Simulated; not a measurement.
The system is SrNi2As2.

```xyz
5
Lattice="-2.0366 2.0366 5.4956 2.0366 -2.0366 5.4956 2.0366 2.0366 -5.4956" Properties=species:S:1:pos:R:3 pbc="T T T"
Sr    0.0000    0.0000    0.0000
As    0.0000    0.0000    3.8989
As    0.0000    0.0000    7.0923
Ni    2.0366    0.0000    2.7478
Ni    0.0000    2.0366    2.7478
```

The cell is a database's computed one.

Alike in all runs: program unnamed; functional PBE; potentials or basis built-in PAW; cutoff 420 eV (not typed: the program's choice for these potentials); k mesh 8 × 8 × 8; occupations fermi-dirac, width 0.05 eV.

Starts and where they ended:

| start | free energy over the lowest (meV/atom) | net moment (μB) | site or absolute moments (μB) | gap |
| --- | --- | --- | --- | --- |
| collinear spin, ferromagnetic start of up to 0.5 μB; fixed moment 1 | 20.8 | 1.00 | Sr +0.05; As +0.05; Ni +0.30 | - |
| collinear spin, ferromagnetic start of up to 2 μB; fixed moment 4 | 387.3 | 4.00 | Sr +0.17; As +0.29; Ni +1.08 | - |
| collinear spin, program default start; fixed moment 0 | 0.0 | 0.00 | - | - |
| collinear spin, ferromagnetic start of up to 1.5 μB; fixed moment 3 | 196.1 | 3.00 | Sr +0.13; As +0.20; Ni +0.84 | - |
| collinear spin, ferromagnetic start of up to 1 μB; fixed moment 2 | 81.5 | 2.00 | Sr +0.09; As +0.12; Ni +0.58 | - |
| collinear spin, ferromagnetic start of up to 0.25 μB; fixed moment 0.5 | 5.6 | 0.50 | Sr +0.02; As +0.03; Ni +0.15 | - |
| collinear spin, ferromagnetic start of up to 0.75 μB; fixed moment 1.5 | 45.4 | 1.50 | Sr +0.07; As +0.09; Ni +0.44 | - |
| collinear spin, ferromagnetic start of up to 1.25 μB; fixed moment 2.5 | 130.2 | 2.50 | Sr +0.11; As +0.16; Ni +0.71 | - |

All polarised runs hold their moment fixed, so the table maps the energy against it. A still lower state may exist.

Caveats: the total moment is fixed, so each spin has its own Fermi level; forces of over 1 eV/Å show positions far from the minimum, so gaps and moduli don't describe the material at rest (some runs).

Timing: 8 timed runs behind this (PBE single point; inputs of 5 atoms) needed 25 to 55 s of wall time each (median 44 s), on 2 threads of Arm Neoverse N1. Launch command: `dft run input.yaml --threads 2 --pin off --max-ram 5632MiB --backend cpu --events-out ev --progress --plain --runs-dir out`. The hosts were shared, so the times are rough. The program was a development build.
